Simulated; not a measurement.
A crystal relaxed with r2SCAN in a plane-wave code has space group Pnma (No. 62) and a = 5.054 Å, b = 3.090 Å, c = 5.812 Å.

| atom | site | x | y | z |
| --- | --- | --- | --- | --- |
| Li | 4c | 0.0110 | 0.2500 | 0.1590 |
| Li | 4c | 0.1410 | 0.2500 | 0.5799 |
| Xx | 4c | 0.2459 | 0.7500 | 0.4005 |

With r2SCAN the gap is 6.58 eV and direct, at Γ. The HSE06 gap is direct at Γ: 7.49 eV. The PBE gap is direct at Γ: 5.78 eV. Meshes: r2SCAN 6×8×4, HSE06 4×6×4, PBE 6×8×4. r2SCAN's ε∞ is 2.9, 2.8 and 2.9 along x, y and z.

Question: Which element is Xx?
A. Se
B. O
C. S
D. Te

Answer: B. Xx is O: Li2O (Pnma) from a database structure. Li has 3 O at 1.94–2.07 Å; Li has 4 O at 1.94–1.96 Å; O has 7 Li at 1.94–2.07 Å.

The values are computed, spin-unpolarised, and not measurements.

The meshes of the hybrids are coarse, so their gaps aren't converged to the digits shown.

For a response run the program warns that the ground state's bands aren't all converged, so ε∞ carries an extra error.

Cost: 7 timed runs behind this (inputs of 12 atoms) took 15 s to 2 min of wall time each (median 39 s), on one NVIDIA H100 GPU, with 2 threads of AMD EPYC 7R13 (Zen 3). The hosts were shared, so the times are rough. The program was a development build.
